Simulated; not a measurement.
The system is EuCd2As2.

```
Eu Cd As
1.0
     4.47037    0.00000    0.00000
    -2.23518    3.87145    0.00000
     0.00000    0.00000    7.27757
Eu Cd As
1 2 2
Direct
  0.00000 0.00000 0.00000
  0.33333 0.66667 0.63476
  0.66667 0.33333 0.36524
  0.33333 0.66667 0.24426
  0.66667 0.33333 0.75574
```

The cell is a database's computed one.

Program: an electronic-structure code. Alike in all runs: potentials or basis built-in PAW; cell as given; cutoff (eV) 420. Hardware: 2 threads of Intel(R) Xeon(R) Processor @ 2.50GHz (Skylake/Cascade Lake), with other jobs on the host.

Problem. Order these runs on this cell by their wall time, lowest first.
A. task band structure; level LDA; spin non-collinear, ferromagnetic start, SOC; k mesh 5 × 5 × 3; smearing fermi-dirac 0.05 eV; points for each segment of the path 14
B. task single point; level PBE; spin collinear, ferromagnetic start; k mesh 7 × 7 × 4; smearing gaussian 0.013 eV
C. task band structure; level BLYP; spin collinear, ferromagnetic start; k mesh 7 × 7 × 4; smearing fermi-dirac 0.05 eV; points for each segment of the path 14

Solution. B (38 s), C (99 s), A (1300 s).

Caveats: a cell with one magnetic atom can't hold antiferromagnetic order, which such compounds often take.
